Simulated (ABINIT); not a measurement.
The system is TiAu.

```
Au Ti
1.0
     2.98648    0.00000    0.00000
    -1.49324    2.58636    0.00000
     0.00000    0.00000    4.55402
Au Ti
1 1
Direct
  0.33333 0.66667 0.50000
  0.00000 0.00000 0.00000
```

Measurements of this composition are mostly on another form, of space group No. 51.

Base run:

* Program: ABINIT 10.8.3 (patched build)
* Functional: AM05
* Potentials or basis: JTH PAW PBE v2.0
* Cutoff: 653 eV
* k mesh: 10 × 10 × 6
* Occupations: fermi-dirac, width 0.05 eV
* Spin: no spin polarisation

Its results: band gap on the k mesh none (metal or under the smearing width); pressure -7.2 GPa.

After a change of settings the same cell gave: band gap on the k mesh none (metal or under the smearing width); pressure -1.0 GPa. Which change was it?
A. functional from AM05 to PBEsol
B. functional from AM05 to r2SCAN
C. functional from AM05 to LDA
D. functional from AM05 to RPBE

B.

Caveats: the PAW data sets were made with another functional, which shifts forces and pressure a little.

The runs don't all hold the same shells in valence.

Time and hardware: 12 timed runs behind this (inputs of 2 atoms) took 79 s to 3.6 min of wall time each (median 89 s), on one thread of Arm Neoverse V1 or Arm Neoverse V2. Among them: PBE single point, 79 s; r2SCAN single point, 3.6 min. This isn't a like-for-like benchmark. The hosts were shared with other jobs, which can slow a run.
